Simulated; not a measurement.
# From barrier to diffusion: N in C

Level of theory: DFT PBE, scalar-relativistic, plane waves, PAW. Settings: 420 eV cutoff, 4×4×3 k-mesh, Gaussian smearing of 0.10 eV, no spin polarisation.

Host crystal, relaxed:

```
CELL_PARAMETERS angstrom
2.46653 0.00000 0.00000
-1.23327 2.13608 0.00000
0.00000 0.00000 8.46545
ATOMIC_POSITIONS crystal
C 0.00000 0.00000 0.25000
C 0.00000 0.00000 0.75000
C 0.33333 0.66667 0.25000
C 0.66667 0.33333 0.75000
```

In a supercell of 28 host sites, interstitial N hops to an equivalent place, moving 1.10 Å. Climbing-image nudged elastic band at fixed cell; the order of the saddle wasn't checked, and the small cell leaves errors of about a tenth of an eV.

A cell with an odd number of electrons and no spin polarisation is a metal by construction and may be lower with spin.

| image | path (Å) | E − E(0) (eV) |
| --- | --- | --- |
| 0 | 0.00 | 0.000 |
| 1 | 0.71 | 0.000 |
| 2 | 1.41 | 0.003 |
| 3 | 2.12 | 1.014 |
| 4 | 3.16 | 0.000 |

Problem. What are the barriers forward and back, and what attempt frequency does the shape suggest?

Solution. Forward 1.01 eV, back 1.01 eV, the ends being level. For a sinusoidal profile E_b sin²(πx/l), with the N atom alone moving, ν = (1/l)√(E_b/2m) = 1.7×10¹³ s⁻¹, within an order of magnitude of the customary 10¹³ s⁻¹; a true prefactor needs the vibrations at the minimum and at the saddle.

Problem. With ν = 10¹³ s⁻¹, give the forward jump rate along this one path, the wait 1/k for that jump, the diffusivity D ≈ l²k and the distance √(Dt) covered in an hour at 300, 600 and 1000 K, taking the host as solid throughout.

Solution. k = ν exp(−E_b/k_BT):
| T (K) | k (1/s) | wait (s) | D (cm²/s) | √(Dt) in 1 h (nm) |
| --- | --- | --- | --- | --- |
| 300 | 9.3×10⁻⁵ | 1.1×10⁴ | 1.1×10⁻²⁰ | 0.063 |
| 600 | 3.0×10⁴ | 3.3×10⁻⁵ | 3.7×10⁻¹² | 1147 |
| 1000 | 7.8×10⁷ | 1.3×10⁻⁸ | 9.3×10⁻⁹ | 5.8×10⁴ |

D = l²k holds for six equivalent jumps in three dimensions (z l²k/6) and is a scale otherwise. Long-range transport needs a connected net of such jumps, and traps slow it. D is that of an interstitial already there. An error of 0.1 eV in the barrier changes k by a factor of 48 at 300 K and 3.2 at 1000 K.

Cost: 1 run of about 30 core-minutes, on Intel Xeon Platinum 8488C (Sapphire Rapids) (shared hosts).